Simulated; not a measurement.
## TlBi$_{2}$: what changed settings do

All trials start from this input:

```yaml
crystal:
  lattice:
    - [5.7086645028, 0.0, 0.0]
    - [-2.8543322514, 4.9438484811, 0.0]
    - [0.0, 0.0, 3.39375558]
  atoms:
    - { symbol: Tl, position: [0.0, 0.0, 0.0] }
    - { symbol: Bi, position: [0.66666667, 0.33333333, 0.5] }
    - { symbol: Bi, position: [0.33333333, 0.66666667, 0.5] }
basis:
  ecutwfc: 420
kpoints:
  mp_grid: { grid: [3, 3, 4] }
hamiltonian:
  xc: pbe
scf:
  occupations: { method: gaussian, width: 0.1 }
output:
  forces: true
  stress: true
  eigenvalues: true
```

Command:

```bash
dft run input.yaml --threads 1 --pin off --max-ram 1331MiB --backend cpu --events-out ev --progress --plain --runs-dir out
```

The run converges in 6 SCF iterations on 9 irreducible k-points: pressure 0.65 GPa, no gap.

Settings here are deliberately varied, not converged. Each trial's input is given as a difference from the reference's; energies are extrapolated to zero smearing where there is one, and pressure is positive in compression. Charged cells sit in a uniform background, and their pressures hang on that convention.

Problem. Trial 1:

```diff
 crystal:
   atoms:
-    - { symbol: Tl, position: [0.0, 0.0, 0.0] }
-    - { symbol: Bi, position: [0.66666667, 0.33333333, 0.5] }
-    - { symbol: Bi, position: [0.33333333, 0.66666667, 0.5] }
+    - { symbol: Tl, position: [0.656, 0.047, 0.426], spin: 4.0 }
+    - { symbol: Bi, position: [1.3226666667, 0.3803333333, 0.926] }
+    - { symbol: Bi, position: [0.9893333333, 0.7136666667, 0.926] }
+total_charge: -40
 kpoints:
-  mp_grid: { grid: [3, 3, 4] }
+  mp_grid: { kspacing: 1.4 }
 scf:
-  occupations: { method: gaussian, width: 0.1 }
+  occupations: { method: fixed }
+  lower_state_search: "off"
+  mixing: { algorithm: msr1, ndim: 12, q_tf: 0.37 }
+  initial_density: { chi_scale: 0, normalization: atom }
+  max_iter: 99
 output:
+  populations: true
+magnetization:
+  spin_polarized: true
+  magnetic_field: 1
```

What does the program give?

Solution. The program refuses the input:

```text
Error: inconsistent input (scf.occupations.method, magnetization): a σ = 0 step fill (method: fixed, or a smearing width below the step floor) cannot realise an odd electron count (83) without a locked total moment — the per-k integer fill puts the same N_el/2 bands in each spin channel …
```

Next try, with these keys changed back:

```diff
 scf:
-  occupations: { method: fixed }
+  occupations: { method: gaussian, width: 0.1 }
```

The run converges in 16 SCF iterations on 2 irreducible k-points: pressure 290 GPa (with the neutralising background of the charged cell), gap on the sampled k-points 1.63 eV (the reference is a metal, so it comes from the sampling or the changed settings), cell moment 0.00 μB (in the typed magnetic field). It warns that the count of filled bands differs between k-points; that the starting moments were lost.

Problem. Trial 2:

```diff
 basis:
-  ecutwfc: 420
+  ecutwfc: 200
+  precision: f64
 scf:
+  mixing: { beta: 0.064, ndim: 3, preconditioner: ldos }
+  initial_density: { chi_scale: 0, normalization: atom }
+  max_iter: 1
+magnetization:
+  spin_polarized: true
+  per_species: { Xx: 2.0 }
```

How does this run end?

Solution. The program refuses the input:

```text
Error: YAML parse error: error: line 28 column 18: `Xx` is not an element symbol (H … Og, case-exact)
```

Next try, with these keys changed back:

```diff
-magnetization:
-  spin_polarized: true
-  per_species: { Xx: 2.0 }
```

It warns that the cutoff lies under the recommended one, 420 eV for these potentials. The run stops unconverged after 1 SCF iterations:

```text
Error: did not converge after 1 iterations: dr2 = 2.34e0 (threshold 1.00e-7), under the density mixer `msr1`, which `scf.mixing.algorithm: auto` chose by the deck's other keys (type `scf.mixing.algorithm: msr1` to keep it); raise `scf.max_iter`, which need not help a stalled SCF …
```

Next try, with these keys changed back:

```diff
 scf:
-  max_iter: 1
+  max_iter: 93
```

The run converges in 10 SCF iterations on 9 irreducible k-points: energy 7.51 eV per atom above the reference, pressure 1.56 GPa (unreliable at so low a cutoff), no gap. It warns that the cutoff lies under the recommended one, 420 eV for these potentials.

Problem. Trial 3:

```diff
 kpoints:
-  mp_grid: { grid: [3, 3, 4] }
+  mp_grid: { grid: [3, 3, 2] }
 scf:
+  algorithm: density_mixing
+  max_iter: 20
```

What does the program give?

Solution. The run converges in 7 SCF iterations on 6 irreducible k-points: energy 374 meV per atom below the reference, pressure -0.86 GPa, no gap.

Problem. Trial 4:

```diff
 crystal:
+  symmetry: { detect: true }
+total_charge: 12
 kpoints:
-  mp_grid: { grid: [3, 3, 4] }
+  mp_grid: { kspacing: 0.52 }
 scf:
+  n_extra_bands: 2
+  max_iter: 40
```

What does the program give?

Solution. The run converges in 14 SCF iterations on 9 irreducible k-points: pressure 23.31 GPa (with the neutralising background of the charged cell), no gap.

Problem. Trial 5:

```diff
 basis:
+  ecutrho_ratio: 4
 scf:
-  occupations: { method: gaussian, width: 0.1 }
+  occupations: { method: fermi_dirac, width: "300 K" }
+  mixing: { algorithm: anderson, beta: 0.18 }
+  initial_density: { chi_scale: 0, normalization: atom }
+  max_iter: 66
```

What happens?

Solution. The run converges in 10 SCF iterations on 9 irreducible k-points: energy 0.88 meV per atom above the reference, pressure 0.65 GPa, no gap.

Problem. Trial 6:

```diff
-basis:
-  ecutwfc: 420
+basis: {}
 hamiltonian:
-  xc: pbe
+  xc: r2scan
```

What does the program give?

Solution. The run converges in 6 SCF iterations on 9 irreducible k-points: at 500 eV, the cutoff that these potentials take when none is typed, pressure -0.15 GPa, no gap.

Time and hardware: 8 of the runs behind this (inputs of 3 atoms; 1 unconverged or failed) lasted 1.1 to 10 s of wall time each (median 4.1 s), on one thread (processor not recorded). Among them: PBE single point (6 runs), 2.3 to 9.1 s each; r2SCAN single point, 10 s. This isn't a like-for-like benchmark. The program was a development build.
